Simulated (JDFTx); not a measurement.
Te2Pd (Merenskyite) under changes of volume

One of the cells (24.111 Å³/atom); the others are scaled copies at fixed shape and fractional positions:

```xyz
3
Lattice="4.0365 0.0000 0.0000 -2.0183 3.4957 0.0000 0.0000 0.0000 5.1262" Properties=species:S:1:pos:R:3 pbc="T T T"
Te    2.0183    1.1652    3.8446
Te    0.0000    2.3305    1.2815
Pd    0.0000    0.0000    0.0000
```

| Item | Value |
| --- | --- |
| Program | JDFTx 1.7.0 (patched build) |
| Functional | PBEsol |
| Potentials or basis | PseudoDojo-SR-PBEsol-0.4.1-standard with smoothed tails |
| Cutoff | 1116 eV |
| Density cutoff | 8925 eV |
| k mesh | 8 × 8 × 5 |
| Occupations | fermi-dirac, width 0.05 eV |
| Spin | no spin polarisation |

```csv
volume (Å³/atom),energy over the lowest point (meV/atom),pressure (GPa),largest force (eV/Å)
22.664,63.93,10.4,1.458
23.147,?,?,?
23.629,17.61,5.1,0.979
24.111,5.62,2.9,0.771
24.593,0.00,0.9,0.580
25.075,0.06,-0.9,0.405
25.558,5.17,-2.5,0.245
```

Problem. What does the run at 23.147 Å³/atom give?

Solution. Energy over the lowest point 36.76 meV/atom; pressure 7.6 GPa; largest force 1.208 eV/Å.

Worked out: A Birch-Murnaghan fit of order 3 (a polynomial in V^(-2/3)) to the other rows has its minimum at 24.83 Å³/atom with B0 = V·E''(V) = 92 GPa and B' = 4.9 at fixed shape and positions, which overstates the stiffness. It gives 36.73 meV/atom at 23.147 Å³/atom, against the run's 36.76, and -dE/dV = 7.6 GPa, against 7.6.

Energies are extrapolated to zero smearing.

Caveats: this set's palladium file may shift the pressure by some GPa; the cell's inner coordinates are idealised or old, which leaves forces on the atoms.

Cost: 7 timed runs behind this (PBEsol equation of state; inputs of 3 atoms) needed 7 to 7.3 min of wall time each (median 7.1 min), on one thread of Arm Neoverse V1. Launch command: `jdftx -c 1 -i Te2Pd.in -o Te2Pd.out`. The hosts were shared with other jobs, which can slow a run.
